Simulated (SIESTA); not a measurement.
Crystal: SiS2.

```
S Si
1.0
    -2.77961    2.77961    4.33698
     2.77961   -2.77961    4.33698
     2.77961    2.77961   -4.33698
S Si
4 2
Direct
  0.65799 0.62500 0.53299
  0.37500 0.90799 0.03299
  0.87500 0.34201 0.96701
  0.09201 0.12500 0.46701
  0.00000 0.00000 0.00000
  0.75000 0.25000 0.50000
```

The cell comes from a database or a generator and needn't be the stable form of this composition.

| Property | Result |
| --- | --- |
| Program | SIESTA 5.4.2 |
| Task | single point |
| Functional | PBE |
| Potentials or basis | PseudoDojo 0.4 standard (PBE files) |
| Basis | DZP (energy shift 0.003 Ry) |
| Grid cutoff | 500 Ry |
| Energy shift | 0.003 Ry |
| k mesh | 7 × 7 × 7 |
| Occupations | fermi-dirac, width 0.05 eV |
| Spin | no spin polarisation |

On this cell: pressure 3.4 GPa; largest force 0.594 eV/Å; band gap on the k mesh 3.14 eV, indirect (least direct gap 3.31 eV).

The same run follows on a disturbed copy (atoms moved at random, drawn with an rms of 0.05 Å):

```
S Si
1.0
    -2.77961    2.77961    4.33698
     2.77961   -2.77961    4.33698
     2.77961    2.77961   -4.33698
S Si
4 2
Direct
  0.65779 0.62288 0.53170
  0.36584 0.90705 0.03874
  0.87224 0.34217 0.96869
  0.07892 0.12010 0.45324
  0.00486 0.99787 0.00203
  0.74114 0.25111 0.49083
```

Question: What does the disturbed cell give?

Answer: The energy moves by +27.6 meV/atom; pressure 5.0 GPa; largest force 1.883 eV/Å; band gap on the k mesh 3.15 eV, indirect (least direct gap 3.31 eV).

Forces in eV/Å, atoms in the order of the input:
```
S    0.397 -0.975  0.300
S   -1.619  0.725  0.631
S   -0.049 -0.211  0.201
S    0.362  1.089 -0.355
Si   0.654 -1.514 -0.295
Si   0.254  0.887 -0.482
```

Stress tensor (GPa, compression positive):
```
 5.43 -1.41 -0.74
-1.41  5.66  1.18
-0.74  1.18  3.81
```

Caveats: an odd mesh through Γ misses points on the zone boundary, where band edges often lie; the basis of atomic orbitals isn't converged, which shifts pressures, moduli and gaps.

Run times: of two timed runs behind this (PBE single point; inputs of 6 atoms), the shorter took 46 s of wall time and the longer 48 s, on one thread of Arm Neoverse V1. Launch command of the longer: `siesta < SiS2.fdf > SiS2.out 2>&1`. The hosts were shared with other jobs.
